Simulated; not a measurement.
Input and command of a calculation (plane waves; scalar-relativistic PAW potentials unless the input names others):

```yaml
crystal:
  lattice:
    - [1.17888366, 0.6806288, 2.48747489]
    - [-1.17888366, 0.6806288, 2.48747489]
    - [0.0, -1.3612576, 2.48747489]
  atoms:
    - { symbol: Li, position: [0.4039007645, 0.4039007645, 0.4039007645] }
    - { symbol: Li, position: [0.5960992355, 0.5960992355, 0.5960992355] }
    - { symbol: Li, position: [0.0, 0.0, 0.0] }
    - { symbol: Ga, position: [0.7994860764, 0.7994860764, 0.7994860764] }
    - { symbol: Ga, position: [0.2005139236, 0.2005139236, 0.2005139236] }
basis:
  ecutwfc: 420
kpoints:
  mp_grid: { grid: [12, 12, 12] }
hamiltonian:
  xc: pbe
scf:
  occupations: { method: gaussian, width: 0.1 }
  max_iter: 50
output:
  forces: true
  eigenvalues: true
  stress: true
relax:
  adjacent_minimum: "off"
  f_tol: 0.01
  max_steps: 30
  cell: { stress_tol: 0.1, fix: [volume] }
```

```bash
dft run input.yaml --threads 1 --pin off --max-ram 2560MiB --backend cpu --events-out ev --progress --plain --runs-dir out
```

Abridged log:
```
The last accepted step is kept in <dir> (removed where the run ends without a failure and the disk answers)
Pseudopotentials: kind: paw
Pseudopotential: Li, paw, valence charge 3, recommended cutoff 420 eV (normal)
Pseudopotential: Ga, paw, valence charge 13, recommended cutoff 420 eV (normal)
Functional definition: PBE
Crystal: 5 atoms, lattice volume = 11.975 Å³
Basis set: ecut = 420 eV, 219 PW (Γ), exchange–correlation on 40×40×40 points (8 copies of the dense FFT grid, shifted against one another)
Bands: 23, of which v1, the nominal top of the filled ones, is band 18 counted from 1 (17 counted from 0)
Symmetry: 12 space group operations
Space group: R-3m (ITA 166), of the structure as read, at distance tolerance 2.3e-5 Å
k-points: 189 of 1728
Initial density: superposition of atomic densities (neutral atoms: chi_scale 0, normalization atom), corrected by the library's trained network
Initial wavefunctions: pseudopotential atomic-orbital guess
Functional: x = pbe(κ = 0.804, μ = 0.21951497), c = pbe(β = 0.06672455)
SCF iter   1: F=—  HF=-8064.118100 eV  |F-HF|=—  |Δ(HF+E_count)|=         —  Δρ=5.35e-1  dr2=3.48e1  ethr=1.77e-3  ⟨swp⟩=13.4  Hψ=38146  notcnv=0  defer=3
SCF iter   2: F=—  HF=-8055.171144 eV  |F-HF|=—  |Δ(HF+E_count)|=    8.95e0  Δρ=3.31e-1  dr2=1.38e1  ethr=1.77e-3  ⟨swp⟩=6.3  Hψ=15590  notcnv=0  defer=239
SCF iter   3: F=—  HF=-8049.751565 eV  |F-HF|=—  |Δ(HF+E_count)|=    5.42e0  Δρ=4.76e-2  dr2=1.33e-1  ethr=1.77e-3  ⟨swp⟩=9.3  Hψ=19012  notcnv=0  defer=254
SCF iter   4: F=—  HF=-8049.818036 eV  |F-HF|=—  |Δ(HF+E_count)|=   6.65e-2  Δρ=9.06e-3  dr2=6.61e-3  ethr=3.80e-4  ⟨swp⟩=4.8  Hψ=12736  notcnv=0  defer=241
SCF iter   5: F=—  HF=-8049.819657 eV  |F-HF|=—  |Δ(HF+E_count)|=   1.62e-3  Δρ=5.38e-3  dr2=2.11e-3  ethr=1.89e-5  ⟨swp⟩=4.5  Hψ=13376  notcnv=0  defer=239
SCF iter   6: F=—  HF=-8049.817620 eV  |F-HF|=—  |Δ(HF+E_count)|=   2.04e-3  Δρ=1.79e-3  dr2=3.19e-4  ethr=6.03e-6  ⟨swp⟩=3.2  Hψ=9693  notcnv=0  defer=239
SCF iter   7: F=—  HF=-8049.817453 eV  |F-HF|=—  |Δ(HF+E_count)|=   1.67e-4  Δρ=3.82e-4  dr2=1.54e-5  ethr=9.10e-7  ⟨swp⟩=3.7  Hψ=10012  notcnv=0  defer=239
SCF iter   8: F=—  HF=-8049.817458 eV  |F-HF|=—  |Δ(HF+E_count)|=   4.94e-6  Δρ=3.11e-5  dr2=4.54e-8  ethr=2.86e-10  ⟨swp⟩=36.6  Hψ=77485  notcnv=0
   ...
SCF iter   5: F=-8066.255675 eV  HF=-8066.255675 eV  |F-HF|=3.64e-12  |Δ(HF+E_count)|=   1.54e-8  Δρ=1.05e-6  dr2=3.01e-11  ethr=1.00e-12  ⟨swp⟩=34.2  Hψ=59848  notcnv=0
SCF 13 converged in 5 iterations: F = -8066.255675 eV  dr2 = 3.01e-11
  Residual-converged pass: ⟨swp⟩=1.4  Hψ=5204  notcnv=0  max |occ|·‖R‖ = 2.1e-7 eV (tolerance 3.0e-7 eV) dr2=3.01e-11  dr2_onsite=8.37e-11  max |Δocc| = 2.5e-9
SCF iter   1: F=—  HF=-8066.255712 eV  |F-HF|=—  |Δ(HF+E_count)|=         —  Δρ=2.15e-4  dr2=2.01e-6  ethr=5.81e-9  ⟨swp⟩=4.2  Hψ=32572  notcnv=0
SCF iter   2: F=-8066.255708 eV  HF=-8066.255709 eV  |F-HF|=2.94e-8  |Δ(HF+E_count)|=   3.03e-6  Δρ=9.30e-5  dr2=2.68e-7  ethr=1.43e-9  ⟨swp⟩=19.5  Hψ=44508  notcnv=0
SCF 14 converged in 2 iterations: F = -8066.255708 eV  dr2 = 2.68e-7
relax step  14: F+E_penalty+E_count = -8066.25570848 eV  Δ(F+E_penalty+E_count) = -3.301e-5 eV  max|allowed force component| = 6.196e-4 eV/Å  Δτ_max = 0.0002 Å  P = +2824.937 GPa  Ω = 11.975 Å³  energy of the carried Pulay correction = -1.713e-5 eV  fix = [volume]  reactions: volume +2824.937 GPa (2 SCF iters, dr2 threshold 5.00e-7 eV, accepted)
SCF iter   1: F=—  HF=-8066.255679 eV  |F-HF|=—  |Δ(HF+E_count)|=         —  Δρ=9.01e-5  dr2=2.46e-7  ethr=3.93e-7  ⟨swp⟩=9.8  Hψ=62794  notcnv=2  defer=1
SCF iter   2: F=—  HF=-8066.255686 eV  |F-HF|=—  |Δ(HF+E_count)|=   7.40e-6  Δρ=4.53e-5  dr2=5.86e-8  ethr=7.04e-10  ⟨swp⟩=8.2  Hψ=18522  notcnv=1  defer=1
SCF iter   3: F=—  HF=-8066.255686 eV  |F-HF|=—  |Δ(HF+E_count)|=   9.09e-8  Δρ=8.37e-6  dr2=3.41e-9  ethr=1.67e-10  ⟨swp⟩=4.0  Hψ=9039  notcnv=0
SCF iter   4: F=—  HF=-8066.255686 eV  |F-HF|=—  |Δ(HF+E_count)|=  1.52e-10  Δρ=2.34e-6  dr2=1.62e-10  ethr=1.00e-12  ⟨swp⟩=30.0  Hψ=60687  notcnv=0
SCF iter   5: F=-8066.255686 eV  HF=-8066.255686 eV  |F-HF|=4.55e-12  |Δ(HF+E_count)|=  3.27e-11  Δρ=7.55e-7  dr2=1.49e-11  ethr=1.00e-12  ⟨swp⟩=11.1  Hψ=28472  notcnv=0
SCF 15 converged in 5 iterations: F = -8066.255686 eV  dr2 = 1.49e-11
SCF converged after 5 iterations
Free energy (F): -8066.255686 eV
Harris-Foulkes:  -8066.255686 eV  (|F-HF|=4.55e-12)
Internal energy: -8066.253826 eV  (E = F + TS)
E sigma→0 (E₀):  -8066.254756 eV
Entropy (-TS):   -0.001860 eV (-0.372 meV/atom)
Fermi energy:    52.156855 eV
--- Forces (eV/Å), atoms counted from 1 ---
  atom   1  Li     0.00000000     0.00000000     0.00035429
  atom   2  Li     0.00000000     0.00000000    -0.00035429
  atom   3  Li     0.00000000     0.00000000     0.00000000
  atom   4  Ga     0.00000000     0.00000000     0.00066766
  atom   5  Ga     0.00000000     0.00000000    -0.00066766
--- Stress (GPa, compression-positive) ---
     2824.961155       0.000000       0.000000
        0.000000    2824.961155       0.000000
        0.000000       0.000000    2824.944856
  P = ⅓ Tr σ = 2824.9557 GPa (28249.557 kbar)
--- Relaxed structure (13 steps of the walk, 12 accepted, 2 SCFs on fresh bases) ---
  F+E_penalty+E_count = -8066.25568612 eV   max|allowed force component| = 6.677e-4 eV/Å   (the final SCF, on the basis selected at the relaxed cell)
  cell:  # Å, volume = 11.9754 Å³
    - [1.22506517, 0.70729170, 2.30346815]
    - [-1.22506517, 0.70729170, 2.30346815]
    - [0.0, -1.41458341, 2.30346815]
  atoms:
    - { symbol: Li, position: [0.43909202, 0.43909202, 0.43909202] }
    - { symbol: Li, position: [0.56090797, 0.56090797, 0.56090797] }
    - { symbol: Li, position: [0.0, 0.0, 0.0] }
    - { symbol: Ga, position: [0.76067407, 0.76067407, 0.76067407] }
    - { symbol: Ga, position: [0.23932592, 0.23932592, 0.23932592] }
```

The run was meant for a cell not far from equilibrium. What should be changed?

The fault is a lattice far too small (lattice vectors times 0.529). Setting it back cures it. The run converged all the same, with an energy at zero smearing 23.1 eV/atom above the reference's, pressure 2824.96 GPa, largest force 0.001 eV/Å, no gap on the mesh, so convergence alone doesn't show that an input is right. A reference run of the cell with lattice vectors 2.2278 1.2862 4.7006; -2.2278 1.2862 4.7006; 0.0000 -2.5724 4.7006 Å and the atoms in their places converged, and the end of its own relaxation has pressure -1.94 GPa, largest force 0.002 eV/Å, no gap on the mesh (its cell was held, or driven to that pressure on purpose).

It took 100 s on 1 thread of Arm Neoverse V2, on a shared host, peak memory 0.37 GiB.